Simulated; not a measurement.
# A plane-wave run on ZnCO₃

Input file of the program:

```yaml
crystal:
  lattice:
    - [4.669576, 0.0, 0.0]
    - [-2.334788, 4.043978, 0.0]
    - [-2.334788, 1.347993, 5.026388]
  atoms:
    - { symbol: Zn, position: [0.0, 0.0, 0.0] }
    - { symbol: Zn, position: [0.5, 0.5, 0.5] }
    - { symbol: C, position: [0.25, 0.75, 0.75] }
    - { symbol: C, position: [0.75, 0.25, 0.25] }
    - { symbol: O, position: [0.5264, 0.75, 0.75] }
    - { symbol: O, position: [0.25, 0.0264, 0.75] }
    - { symbol: O, position: [0.9736, 0.4736, 0.75] }
    - { symbol: O, position: [0.4736, 0.25, 0.25] }
    - { symbol: O, position: [0.75, 0.9736, 0.25] }
    - { symbol: O, position: [0.0264, 0.5264, 0.25] }
  symmetry: { tolerance: 0.0003 }
kpoints:
  mp_grid: { grid: [7, 7, 7], shift: [0, 0, 0] }
  band_path:
    path:
      - [0.0, 0.0, 0.0]
      - [0.0, 0.0, 0.5]
      - [0.57077054, -0.28538527, 0.21461473]
      - [0.71461473, -0.42922946, -0.21461473]
      - [0.5, 0.0, 0.0]
      - [0.0, 0.0, 0.0]
      - [0.71461473, -0.35730737, -0.35730737]
      - [0.64269263, -0.35730737, 0.0]
      - [0.5, -0.5, 0.0]
      - [0.0, 0.0, 0.0]
    npoints: 6
magnetization:
  spin_polarized: false
scf:
  occupations: { method: fermi_dirac }
  lower_state_search: "off"
  max_iter: 200
hamiltonian:
  pseudopotentials: { kind: paw }
  xc: pbe
basis:
  ecutwfc: 420
  fft_grid_basis: typed
output:
  forces: true
  stress: true
  eigenvalues: true
  bader: true
  populations: true
  elf: true
  write_potential: true
  volumetric_format: npy
  dos:
    e_range: [-12, 8]
    de: 0.05
    projected: { site_lists: { C: [C], O: [O], Zn: [Zn] } }
checkpoint:
  read: saved_state
```

The run starts from an earlier solution of this cell. 

Output (shortened):

```
Warning: crystal.lattice misses the space group found at crystal.symmetry.tolerance 3.0e-4 in a digit that the deck types, which is why this is a warning: making the lattice exact moves one of its numbers by a whole unit of that number's last typed decimal, or more. The operation that it misses by the most changes a squared length by the fraction 2.81e-6.
Pseudopotentials: kind: paw
Pseudopotential: Zn, paw, valence charge 12, recommended cutoff 420 eV (normal), Zn.paw
Pseudopotential: C, paw, valence charge 4, recommended cutoff 420 eV (normal), C.paw
Pseudopotential: O, paw, valence charge 6, recommended cutoff 420 eV (normal), O.paw
Functional definition: PBE
  exchange = pbe_x(kappa = kappa, mu = beta*pi^2/3)
  correlation = pbe_c(beta = beta)
Crystal: 10 atoms, lattice volume = 94.917 Å³
Basis set: ecut = 420 eV, 1877 PW (Γ), exchange–correlation on 64×64×80 points (8 copies of the dense FFT grid, shifted against one another)
Bands: 44, of which v1, the nominal top of the filled ones, is band 34 counted from 1 (33 counted from 0)
Symmetry: 12 space group operations
Space group: R-3c (ITA 167), of the structure as read, at distance tolerance 1.4e-3 Å
k-points: 44 of 343
Initial density: read from a saved state, or passed on in memory by an earlier SCF of this step, an earlier step, the calling program or the single point that the run made first
Functional: x = pbe(κ = 0.804, μ = 0.2195), c = pbe(β = 0.0667)
SCF iter   1: F=—  Δρ=9.58e-4  dr2=3.02e-4
SCF iter   2: F=—  Δρ=4.60e-4  dr2=5.52e-5
SCF iter   3: F=—  Δρ=1.82e-4  dr2=1.52e-5
SCF iter   4: F=—  Δρ=4.58e-5  dr2=8.07e-7
SCF iter   5: F=—  Δρ=2.99e-5  dr2=1.68e-7
SCF iter   6: F=-10543.7618 eV  Δρ=6.73e-6  dr2=1.55e-8
Free energy (F): -10543.7618 eV
Harris-Foulkes:  -10543.7618 eV  (|F-HF|=8.80e-8)
Internal energy: -10543.7618 eV  (E = F + TS)
E sigma→0 (E₀):  -10543.7618 eV
Fermi energy:    8.3502 eV
--- Forces (eV/Å), atoms counted from 1 ---
  atom   1  Zn     0.0000     0.0000     0.0000
  atom   2  Zn     0.0000     0.0000     0.0000
  atom   3  C      0.0000     0.0000     0.0000
  atom   4  C      0.0000     0.0000     0.0000
  atom   5  O      0.0547     0.0000     0.0000
  atom   6  O     -0.0273     0.0473     0.0000
  atom   7  O     -0.0273    -0.0473     0.0000
  atom   8  O     -0.0547     0.0000     0.0000
  atom   9  O      0.0273    -0.0473     0.0000
  atom  10  O      0.0273     0.0473     0.0000
--- Stress (GPa, compression-positive) ---
        4.3232       0.0000       0.0000
        0.0000       4.3232       0.0000
        0.0000       0.0000       3.1308
  P = ⅓ Tr σ = 3.9257 GPa (39.257 kbar)
--- Löwdin populations: 10 sites ---
  site symbol       q [e]
     0     Zn     10.5032
     1     Zn     10.5032
     2      C      3.2765
     3      C      3.2765
     4      O      6.6395
     5      O      6.6395
     6      O      6.6395
     7      O      6.6395
     8      O      6.6395
     9      O      6.6395
  spilling = 0.0089 (of n_electrons = 68.0000)
```

Origin: a database entry at a rescaled volume.

Timing: the run behind this (10 atoms in its input) took 1.9 min on one thread (processor not recorded). The program was a development build.
